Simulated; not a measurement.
ZnS with Mg replacing Zn — gradients around a point defect

Defect: Mg replacing Zn, neutral cell, 54 atoms; a supercell of ZnS (zinc blende type, F-43m) built from a structure deposited in the COD, with the ions relaxed around the defect (PBE).

```cif
data_structure
_symmetry_space_group_name_H-M 'P 1'
_symmetry_Int_Tables_number 1
_cell_length_a 11.4859
_cell_length_b 11.4859
_cell_length_c 11.4859
_cell_angle_alpha 60.000
_cell_angle_beta 60.000
_cell_angle_gamma 60.000
_cell_volume 1071.47
loop_
_atom_site_label
_atom_site_type_symbol
_atom_site_fract_x
_atom_site_fract_y
_atom_site_fract_z
_atom_site_occupancy
Mg1 Mg 0.00000 0.00000 0.00000 1
Zn2 Zn 0.99994 0.99994 0.33480 1
Zn3 Zn 0.99994 0.99994 0.66532 1
Zn4 Zn 0.99994 0.33480 0.99994 1
Zn5 Zn 0.99987 0.33338 0.33338 1
Zn6 Zn 0.99994 0.33480 0.66532 1
Zn7 Zn 0.99994 0.66532 0.99994 1
Zn8 Zn 0.99994 0.66532 0.33480 1
Zn9 Zn 0.99996 0.66668 0.66668 1
Zn10 Zn 0.33480 0.99994 0.99994 1
Zn11 Zn 0.33338 0.99987 0.33338 1
Zn12 Zn 0.33480 0.99994 0.66532 1
Zn13 Zn 0.33338 0.33338 0.99987 1
Zn14 Zn 0.33338 0.33338 0.33338 1
Zn15 Zn 0.33332 0.33332 0.66668 1
Zn16 Zn 0.33480 0.66532 0.99994 1
Zn17 Zn 0.33332 0.66668 0.33332 1
Zn18 Zn 0.33332 0.66668 0.66668 1
Zn19 Zn 0.66532 0.99994 0.99994 1
Zn20 Zn 0.66532 0.99994 0.33480 1
Zn21 Zn 0.66668 0.99996 0.66668 1
Zn22 Zn 0.66532 0.33480 0.99994 1
Zn23 Zn 0.66668 0.33332 0.33332 1
Zn24 Zn 0.66668 0.33332 0.66668 1
Zn25 Zn 0.66668 0.66668 0.99996 1
Zn26 Zn 0.66668 0.66668 0.33332 1
Zn27 Zn 0.66668 0.66668 0.66668 1
S28 S 0.08581 0.08581 0.08581 1
S29 S 0.08361 0.08361 0.41639 1
S30 S 0.08581 0.08581 0.74256 1
S31 S 0.08361 0.41639 0.08361 1
S32 S 0.08361 0.41639 0.41639 1
S33 S 0.08327 0.41681 0.74996 1
S34 S 0.08581 0.74256 0.08581 1
S35 S 0.08327 0.74996 0.41681 1
S36 S 0.08327 0.74996 0.74996 1
S37 S 0.41639 0.08361 0.08361 1
S38 S 0.41639 0.08361 0.41639 1
S39 S 0.41681 0.08327 0.74996 1
S40 S 0.41639 0.41639 0.08361 1
S41 S 0.41668 0.41668 0.41668 1
S42 S 0.41668 0.41668 0.74995 1
S43 S 0.41681 0.74996 0.08327 1
S44 S 0.41668 0.74995 0.41668 1
S45 S 0.41681 0.74996 0.74996 1
S46 S 0.74256 0.08581 0.08581 1
S47 S 0.74996 0.08327 0.41681 1
S48 S 0.74996 0.08327 0.74996 1
S49 S 0.74996 0.41681 0.08327 1
S50 S 0.74995 0.41668 0.41668 1
S51 S 0.74996 0.41681 0.74996 1
S52 S 0.74996 0.74996 0.08327 1
S53 S 0.74996 0.74996 0.41681 1
S54 S 0.75000 0.75000 0.75000 1
```

Sites (sets of like atoms) are named by element and the number of their first atom in this list.

The defect sits at fractional position (0.0000, 0.0000, 0.0000).

Method: Kohn–Sham DFT, PBE, plane waves and PAW (field gradients read without the response of the frozen cores, which leaves them typically 4 to 6 % off), scalar-relativistic, 420 eV cutoff, Γ-centred 3×3×3 k-points, Fermi–Dirac smearing 0.01 eV.

C_Q = eQV_zz/h, which is 24.18 MHz for Q = 1 b and V_zz = 10²¹ V/m²; η = (V_xx − V_yy)/V_zz.

Moments used: Q(25Mg) = 199.4 mb; Q(33S) = -69.40 mb; Q(67Zn) = 122.0 mb.

Q: What gradients do the nuclei at and around the defect feel?

A: The run is not spin-polarised.

```json
{"site": "Mg", "atoms alike": "1", "distance (Å)": "0.00", "to the next image (Å)": "11.49", "V_zz (10²¹ V/m²)": "0.00", "η": "–", "C_Q (MHz)": "0"}
{"site": "S28", "atoms alike": "4", "distance (Å)": "2.41", "to the next image (Å)": "9.62", "V_zz (10²¹ V/m²)": "-4.41", "η": "0.00", "C_Q (MHz)": "7.39"}
{"site": "Zn2", "atoms alike": "12", "distance (Å)": "3.84", "to the next image (Å)": "7.64", "V_zz (10²¹ V/m²)": "-0.29", "η": "0.80", "C_Q (MHz)": "-0.860"}
{"site": "S33", "atoms alike": "12", "distance (Å)": "4.49", "to the next image (Å)": "8.01", "V_zz (10²¹ V/m²)": "-0.078", "η": "0.35", "C_Q (MHz)": "0.131"}
{"site": "Zn15", "atoms alike": "6", "distance (Å)": "5.41", "to the next image (Å)": "8.56", "V_zz (10²¹ V/m²)": "0.007", "η": "0.59", "C_Q (MHz)": "0.020"}
{"site": "S29", "atoms alike": "6", "distance (Å)": "5.90", "to the next image (Å)": "5.90", "V_zz (10²¹ V/m²)": "-0.50", "η": "0.18", "C_Q (MHz)": "0.837"}
{"site": "Zn9", "atoms alike": "4", "distance (Å)": "6.63", "to the next image (Å)": "6.63", "V_zz (10²¹ V/m²)": "0.019", "η": "0.00", "C_Q (MHz)": "0.055"}
{"site": "Zn5", "atoms alike": "4", "distance (Å)": "6.63", "to the next image (Å)": "6.63", "V_zz (10²¹ V/m²)": "0.010", "η": "0.00", "C_Q (MHz)": "0.029"}
{"site": "S54", "atoms alike": "1", "distance (Å)": "7.03", "to the next image (Å)": "7.03", "V_zz (10²¹ V/m²)": "0.00", "η": "–", "C_Q (MHz)": "0"}
{"site": "S41", "atoms alike": "4", "distance (Å)": "7.03", "to the next image (Å)": "7.03", "V_zz (10²¹ V/m²)": "-0.013", "η": "0.00", "C_Q (MHz)": "0.022"}
```

In the pure host every site is cubic and has no gradient, so all of these come from the defect and its images; values under about 0.05 can also be noise of the relaxation.

The impurity has 4 S at 2.41 Å.

The defect repeats with the cell of 54 atoms, so it feels its images. S29, Zn9, Zn5, S54 and S41 lie about as near to a second image as to the first, so V_zz and η there (zeros too) aren't those beside a lone defect. The relaxation keeps the site symmetry -43m of the start, so the impurity can't leave its site; a start off the site could end lower.

Run time: the run behind this (54 atoms in its input) took 51 s of wall time on 4 threads of AMD EPYC 9R45 (Zen 5), with a peak memory of 6.3 GiB. Command: `dft run input.yaml --threads 4 --pin off --max-ram 8192MiB --backend cpu --events-out ev --progress --plain --runs-dir out`. The machine was shared, so the time is rough. The program was a development build.
